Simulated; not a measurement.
Runs of the program on BaH2. The structure is hexagonal, space group P6_3/mmc (No. 194). The conventional cell has a = 4.462 Å, b = 4.462 Å, c = 6.055 Å, α = 90.00°, β = 90.00°, γ = 120.00°. Around Ba (site symmetry -6m2) lie 3 H at 2.58 Å. H (site symmetry -3m) has 6 Ba at 2.99 Å and 8 H at 2.99 to 3.03 Å as nearest neighbours. H (site symmetry -6m2) has 3 Ba at 2.58 Å as nearest neighbours. The cell comes from a database or a generator and needn't be the stable form of this composition.

| task | level | spin | cell | k mesh | points for each segment of the path | gap on the mesh (eV) | pressure (GPa) | relaxed volume (Å³/atom) |
| --- | --- | --- | --- | --- | --- | --- | --- | --- |
| relaxation of cell and atoms | LDA | off | relaxed | 7 × 7 × 5 | - | 1.92 | 0.0 | 15.51 |
| band structure | PBEsol | SOC, no magnetisation | as given | 5 × 5 × 4 | 14 | 1.79 | -2.3 | - |
| band structure | RPBE | off | as given | 7 × 7 × 5 | 14 | 2.15 | 1.0 | - |
| band structure | LDA | SOC, no magnetisation | as given | 5 × 5 × 4 | 14 | (b) | -3.5 | - |
| relaxation of cell and atoms | PBEsol | off | relaxed | 7 × 7 × 5 | - | (d) | 0.0 | 16.08 |
| band structure | LDA | off | as given | 7 × 7 × 5 | 14 | 1.68 | -3.5 | - |
| relaxation of cell and atoms | RPBE | off | relaxed | 7 × 7 × 5 | - | (a) | 0.0 | 18.13 |
| band structure | PBEsol | off | as given | 7 × 7 × 5 | 14 | (c) | -2.3 | - |

Alike in all rows: potentials or basis built-in PAW; cutoff (eV) 420; smearing fermi-dirac 0.05 eV.

Task: Estimate the missing entries.

Result: (a) 2.06; (b) 1.69; (c) 1.78; (d) 1.94.

Caveats: the PAW data sets come from PBE, with cores solved anew for the run's functional, which leaves a small shift of forces and pressure; spin-orbit coupling is left out, which moves the levels of the heavy elements (some runs); the k mesh misses the band edges, so the gap on the mesh is wider than the one along the path (some runs); odd divisions of the mesh miss points on the zone boundary, where band edges often lie, so the gap on the mesh can be too wide (some runs); the plane-wave basis is chosen anew once the cell has moved, so the energies of steps on either side of that aren't comparable (some runs).

A k mesh can miss the band edges, and rows without SOC leave out spin-orbit coupling on Ba.

Runs at the PBE level aren't shown here.

Run times: 8 timed runs behind this (inputs of 6 atoms) needed 1.7 to 21 s of wall time each (median 2.4 s), on 2 threads of AMD EPYC 9R45 (Zen 5). Of these: LDA band structure, 1.7 s; PBEsol band structure, 1.8 s; PBEsol cell relaxation, 2.4 s; LDA cell relaxation, 2.5 s; LDA band structure with spin-orbit coupling, 20 s; PBEsol band structure with spin-orbit coupling, 21 s. Launch command: `dft run input.yaml --threads 2 --pin off --max-ram 5632MiB --backend cpu --events-out ev --progress --plain --runs-dir out`. This isn't a like-for-like benchmark. The hosts were shared, and the program was a development build.
